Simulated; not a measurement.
Runs of the program on TiNi. It takes space group Pm-3m (No. 221, cubic). Conventional cell: a = 2.988 Å, b = 2.988 Å, c = 2.988 Å, α = 90.00°, β = 90.00°, γ = 90.00°. Ni (site symmetry m-3m) is surrounded by 8 Ti at 2.59 Å. Ti (site symmetry m-3m) is surrounded by 8 Ni at 2.59 Å. The cell comes from a database or a generator and needn't be the stable form of this composition.

```csv
task,level,spin,U,cell,hubbard projectors,double counting,gap on the mesh (eV),pressure (GPa),moment (μB)
density of states,PBE+U,"collinear, antiferromagnetic start","Ni d U = 2 eV, Ti d U = 2 eV",as given,ortho-atomic (the default),fll (the default),none,(a),0.37
density of states,PBE,"collinear, antiferromagnetic start",-,as given,-,-,none,3.6,0.00
density of states,PBE+U,"collinear, antiferromagnetic start","Ni d U = 5 eV, Ti d U = 5 eV",as given,ortho-atomic (the default),fll (the default),none,25.4,(b)
density of states,PBE+U,"collinear, antiferromagnetic start","Ni d U = 3 eV, Ti d U = 3 eV",as given,ortho-atomic (the default),fll (the default),none,13.0,1.91
relaxation of cell and atoms,LDA,"collinear, ferromagnetic start",-,relaxed,-,-,none,0.0,0.00
```

Alike in all rows: potentials or basis built-in PAW; k mesh 7 × 7 × 7; cutoff (eV) 420; smearing fermi-dirac 0.05 eV.

Question: Fill in the values left out.

Answer: (a) 6.6; (b) 2.00.

Caveats: the starting moments weren't kept; the magnetic or orbital state may not be the lowest (some runs); the U is typed as a test and isn't derived for this compound (some runs); the plane-wave basis is chosen anew once the cell has moved, so the energies of steps on either side of that aren't comparable (some runs); the PAW data sets come from PBE, with cores solved anew for the run's functional, which leaves a small shift of forces and pressure (some runs).

A gap of «none» marks a metal or a gap under the smearing width.

Time and hardware: 5 timed runs behind this (inputs of 2 atoms) took 4.3 to 97 s of wall time each (median 5.6 s), on 2 threads of Arm Neoverse V1. For example: LDA cell relaxation, 5.6 s. Launch command: `dft run input.yaml --threads 2 --pin off --max-ram 5632MiB --backend cpu --events-out ev --progress --plain --runs-dir out`. The hosts were shared, and the program was a development build.
